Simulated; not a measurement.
## InRh: the effect of functional

Crystal: InRh.

```
In Rh
1.0
     3.25868    0.00000    0.00000
     0.00000    3.25868    0.00000
     0.00000    0.00000    3.25868
In Rh
1 1
Direct
  0.50000 0.50000 0.50000
  0.00000 0.00000 0.00000
```

The cell isn't the ideal one: volume scaled by 1.06.

Alike in all runs:

| Property | Result |
| --- | --- |
| Program | unnamed code |
| Task | single point |
| Potentials or basis | all-electron LAPW, scalar-relativistic |
| Cutoff | 251 eV (chosen from the basis error) |
| Basis error allowed | 0.001 eV/atom |
| k mesh | 8 × 8 × 8 |
| Occupations | fermi-dirac, width 0.05 eV |
| Spin | no spin polarisation |

| functional | pressure (GPa) |
| --- | --- |
| LDA | ? |
| PBEsol | -9.6 |
| r2SCAN | -7.5 |

Problem. What does the run with functional LDA give?

Solution. Pressure -13.7 GPa.

Runs at the PBE level aren't shown here.

Wall time of the runs with 2 atoms in the input: PBEsol single point, 11 s; LDA single point, 15 s; r2SCAN single point, 21 s. They ran on one thread of Intel Xeon at 2.7 GHz. Each time covers all that its run computed. The hosts were shared, and the program was a development build.
